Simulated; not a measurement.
# ZnH2SO5: a single-point run

The task is a single point on ZnH2SO5 that gives the gradients at the nuclei.

Program: an electronic-structure code. Level of theory: DFT, PBE, plane-wave PAW, default files, scalar-relativistic. These are calculated values, not measurements.

### Step 1. The starting structure

The structure is monoclinic, space group C2/c (No. 15). Conventional cell: a = 6.902 Å, b = 7.777 Å, c = 7.622 Å, α = 90.00°, β = 115.34°, γ = 90.00°. Zn (site symmetry -1) has 6 O at 2.06 to 2.21 Å as nearest neighbours. Around H (site symmetry 1) lie 1 O at 1.00 Å. S (site symmetry 2) is surrounded by 4 O at 1.48 to 1.50 Å. Around O (site symmetry 1) lie 1 S at 1.48 Å and 1 Zn at 2.06 Å. Around O (site symmetry 1) lie 1 S at 1.50 Å and 1 H at 1.74 Å and 1 Zn at 2.12 Å. O (site symmetry 2) has 2 H at 1.00 Å as nearest neighbours.

As a file:

```cif
data_structure
_symmetry_space_group_name_H-M 'P 1'
_symmetry_Int_Tables_number 1
_cell_length_a 5.1992
_cell_length_b 5.1992
_cell_length_c 7.6221
_cell_angle_alpha 106.502
_cell_angle_beta 106.502
_cell_angle_gamma 96.819
_cell_volume 184.90
loop_
_atom_site_label
_atom_site_type_symbol
_atom_site_fract_x
_atom_site_fract_y
_atom_site_fract_z
_atom_site_occupancy
Zn1 Zn 0.00000 0.50000 0.50000 1
Zn2 Zn 0.50000 0.00000 0.00000 1
H1 H 0.37054 0.45404 0.79596 1
H2 H 0.54596 0.62946 0.70404 1
H3 H 0.62946 0.54596 0.20404 1
H4 H 0.45404 0.37054 0.29596 1
S1 S 0.90559 0.09441 0.75000 1
S2 S 0.09441 0.90559 0.25000 1
O1 O 0.77359 0.18236 0.89908 1
O2 O 0.81764 0.22641 0.60092 1
O3 O 0.22641 0.81764 0.10092 1
O4 O 0.18236 0.77359 0.39908 1
O5 O 0.82198 0.78753 0.65838 1
O6 O 0.21247 0.17802 0.84162 1
O7 O 0.17802 0.21247 0.34162 1
O8 O 0.78753 0.82198 0.15838 1
O9 O 0.38420 0.61580 0.75000 1
O10 O 0.61580 0.38420 0.25000 1
```

### Step 2. The run

input.yaml

```yaml
crystal:
  lattice:
    - [3.451218, -3.888532, 0.0]
    - [3.451218, 3.888532, 0.0]
    - [-3.261616, 0.0, 6.888994]
  atoms:
    - { symbol: Zn, position: [0.0, 0.5, 0.5] }
    - { symbol: Zn, position: [0.5, 0.0, 0.0] }
    - { symbol: H, position: [0.37054, 0.454036, 0.795956] }
    - { symbol: H, position: [0.545964, 0.62946, 0.704044] }
    - { symbol: H, position: [0.62946, 0.545964, 0.204044] }
    - { symbol: H, position: [0.454036, 0.37054, 0.295956] }
    - { symbol: S, position: [0.905589, 0.094411, 0.75] }
    - { symbol: S, position: [0.094411, 0.905589, 0.25] }
    - { symbol: O, position: [0.773594, 0.182362, 0.899084] }
    - { symbol: O, position: [0.817638, 0.226406, 0.600916] }
    - { symbol: O, position: [0.226406, 0.817638, 0.100916] }
    - { symbol: O, position: [0.182362, 0.773594, 0.399084] }
    - { symbol: O, position: [0.821975, 0.787532, 0.658381] }
    - { symbol: O, position: [0.212468, 0.178025, 0.841619] }
    - { symbol: O, position: [0.178025, 0.212468, 0.341619] }
    - { symbol: O, position: [0.787532, 0.821975, 0.158381] }
    - { symbol: O, position: [0.384203, 0.615797, 0.75] }
    - { symbol: O, position: [0.615797, 0.384203, 0.25] }
kpoints:
  mp_grid: { grid: [1, 1, 1] }
scf:
  occupations: { method: fermi_dirac, width: 0.02 }
  max_iter: 80
hamiltonian:
  xc: pbe
  pseudopotentials: { kind: paw }
output:
  forces: true
  stress: true
  populations: true
  efg:
    quadrupole_moments_barn: { Zn: 0.122, H: 0.00285783, S: -0.0694, O: -0.02558 }
    contact_densities: true
```

On the command line:

```
> dft run input.yaml --threads 1 --pin off --max-ram 2560MiB --backend cpu --events-out ev --progress --plain --runs-dir out
```

Q: Will this input give a usable result? If not, why, and what should change?

This run ends as converged. Convergence says nothing about whether the input makes sense.

Look at the input: kpoints.mp_grid.grid is [1, 1, 1]. One k-point can't sample the Brillouin zone of so small a cell.

The test: set kpoints.mp_grid.grid to [5, 5, 4].

Run times: of two timed runs behind this (inputs of 18 atoms), the shorter needed 4.4 s of wall time and the longer 39 s, on one thread of Arm Neoverse V1. The hosts were shared, and the program was a development build.
